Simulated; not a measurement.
The system is NaTiO2.

```xyz
4
Lattice="1.5066 0.8698 5.3990 -1.5066 0.8698 5.3990 0.0000 -1.7397 5.3990" Properties=species:S:1:pos:R:3 pbc="T T T"
Ti    0.0000    0.0000    8.0986
Na    0.0000    0.0000    0.0000
O     0.0000    0.0000    3.8257
O     0.0000    0.0000   12.3714
```

The cell comes from a database or a generator and needn't be the stable form of this composition.

Base run:

| Quantity | Value |
| --- | --- |
| Program | unnamed code |
| Functional | PBEsol |
| Potentials or basis | built-in PAW |
| Cutoff | 420 eV (not typed: the program's choice for these potentials) |
| k mesh | 10 × 10 × 10 |
| Occupations | fermi-dirac, width 0.05 eV |
| Spin | no spin polarisation |
| Hubbard terms | Ti d U = 8 eV |

Its results: band gap on the k mesh none (metal or under the smearing width); pressure 3.4 GPa; largest force 0.117 eV/Å.

After a change of settings the same cell gave: band gap on the k mesh none (metal or under the smearing width); pressure 0.8 GPa; largest force 0.109 eV/Å. Which change was it?
A. hubbard terms from Ti d U = 8 eV to Ti d U = 6 eV
B. hubbard terms from Ti d U = 8 eV to none; hubbard projectors from ortho-atomic (the default) to none
C. hubbard terms from Ti d U = 8 eV to Ti d U = 1 eV

A.

Caveats: an odd number of electrons without spin polarisation forces a metal; a magnetic or distorted state may lie lower; U without spin polarisation on a metal has little footing; the PAW data sets come from PBE, with cores solved anew for the run's functional, which leaves a small shift of forces and pressure.

Timing: 8 timed runs behind this (inputs of 4 atoms) took 8.8 to 12 s of wall time each (median 12 s), on 2 threads of Arm Neoverse V2. Launch command: `dft run input.yaml --threads 2 --pin off --max-ram 5632MiB --backend cpu --events-out ev --progress --plain --runs-dir out`. The hosts were shared, and the program was a development build.
